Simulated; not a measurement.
## O-17 NMR of the central transition in LiTi₂P₃O₁₂

Cell: a computed structure from the Materials Project (it need not be an observed phase), atoms as given.

Space group R-3c:H (No. 167); a = 8.6227, c = 21.0816 Å, γ = 120.00°.

```
site  Wyckoff  site symmetry       x       y       z
  Li       6b            -3.  0.0000  0.0000  0.0000
  Ti      12c             3.  0.0000  0.0000  0.1415
   P      18e             .2  0.9572  0.6239  0.5833
 O13      36f              1  0.8117  0.9973  0.1903
 O14      36f              1  0.8354  0.0239  0.5804
```

One atom of each set is listed; the run and its k-mesh use a cell of 36 atoms with edges of 8.61, 8.61, 8.61 Å.

Method: Kohn–Sham DFT, r2SCAN, plane waves and PAW, scalar-relativistic, 500 eV cutoff, Γ-centred 3×3×3 k-points, Fermi–Dirac smearing 0.02 eV.

O-17 has I = 5/2 and Q = -25.58 mb (Pyykkö 2018); at 35.2 T its Larmor frequency is ν₀ = 203.3 MHz. Only the quadrupole interaction is simulated: positions count from each site's isotropic chemical shift, and J coupling is left out, as are shift anisotropy and dipolar coupling, which fast spinning averages.

Q: Give C_Q, η, the quadrupolar product P_Q = |C_Q|(1 + η²/3)^½, the second-order isotropic shift and the breadth of the pattern (fast magic-angle spinning) for each O site.

A: 

| site | first shell | C_Q (MHz) | η | P_Q (MHz) | δ_QIS (ppm) | breadth (kHz) |
| --- | --- | --- | --- | --- | --- | --- |
| O13 | 1 P at 1.54 Å, 1 Ti at 1.91 Å, angle 158° | -6.21 | 0.06 | 6.21 | -5.60 | 2.48 |
| O14 | 1 P at 1.54 Å, 1 Ti at 2.00 Å; also 1 Li at 2.29 Å | -6.04 | 0.35 | 6.16 | -5.51 | 2.58 |

δ_QIS = −(ν_Q²/30ν₀²)[I(I+1) − 3/4](1 + η²/3) × 10⁶ ppm with ν_Q = 3|C_Q|/[2I(2I−1)]; it falls as 1/B₀² in ppm, and the breadth as 1/B₀ in kHz.

At O13 and O14 V_zz points along the shorter of its two bonds, to P (within 6°) in each case.

At this cell the principal stresses reach 5 GPa in size with r2SCAN, which can matter for small gradients. The largest force is 0.4 eV/Å, so the atoms aren't at the calculated equilibrium and relaxing them would move these values.

Cost: a run of the calculation behind this (36 atoms in its input) took 60 s of wall time on one thread of Intel Xeon 6975P-C (Granite Rapids). Command: `dft run input.yaml --threads 1 --pin off --max-ram 2560MiB --backend cpu --events-out ev --progress --plain --runs-dir out`. The host was shared, so the time is rough. The program was a development build.
